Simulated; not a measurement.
Write the native input for the program that does the following.

| Property | Result |
| --- | --- |
| Task | single point |
| Functional | PBE |
| Potentials or basis | built-in PAW |
| Cutoff | 420 eV (not typed: the program's choice for these potentials) |
| k mesh | 7 × 8 × 8 |
| Occupations | gaussian, width 0.013 eV |
| Spin | collinear spin, ferromagnetic start |
| Starting moments | [0.0, 1.0, 0.0, 0.0] μB |

Crystal: YNiC2.

```
Y Ni C
1.0
     3.61052    0.00000    0.00000
     0.00000    2.24280    2.99123
     0.00000   -2.24280    2.99123
Y Ni C
1 1 2
Direct
  0.00000 0.00314 0.00314
  0.50000 0.61343 0.61343
  0.50000 0.15059 0.45584
  0.50000 0.45584 0.15059
```

The cell is a database's computed one.

These files were run (other wordings do the same):

input.yaml

```yaml
crystal:
  lattice:
    - [3.61051776, 0.0, 0.0]
    - [0.0, 2.24279581, 2.99123466]
    - [0.0, -2.24279581, 2.99123466]
  atoms:
    - { symbol: "Y", position: [0.0, 0.00313647, 0.00313647] }
    - { symbol: Ni, position: [0.5, 0.61343209, 0.61343209], spin: 1.0 }
    - { symbol: C, position: [0.5, 0.15059106, 0.45584038] }
    - { symbol: C, position: [0.5, 0.45584038, 0.15059106] }
hamiltonian:
  xc: pbe
  pseudopotentials: { kind: paw }
magnetization:
  spin_polarized: true
kpoints:
  mp_grid: { grid: [7, 8, 8] }
scf:
  occupations: { method: gaussian, width: 0.013 }
output:
  forces: true
  stress: true
  eigenvalues: true
  write_density: true
  write_potential: true
  elf: true
  volumetric_format: npy
```

Potentials or basis: built-in PAW.

Launch:

```console
$ dft run input.yaml --threads 2 --pin off --max-ram 5632MiB --backend cpu --events-out ev --progress --plain --runs-dir out
```

Results of the run:

| Item | Value |
| --- | --- |
| Pressure | 2.1 GPa |
| Largest force | 0.063 eV/Å |
| Band gap on the k mesh | none (metal or under the smearing width) |
| Net moment | 0.00 μB per cell |
| Absolute moment | 0.00 μB per cell |

Caveat: the starting moments weren't kept.

It took 9.1 s on 2 threads of Intel(R) Xeon(R) 6975P-C (Granite Rapids) (shared host), peak memory 0.56 GiB.
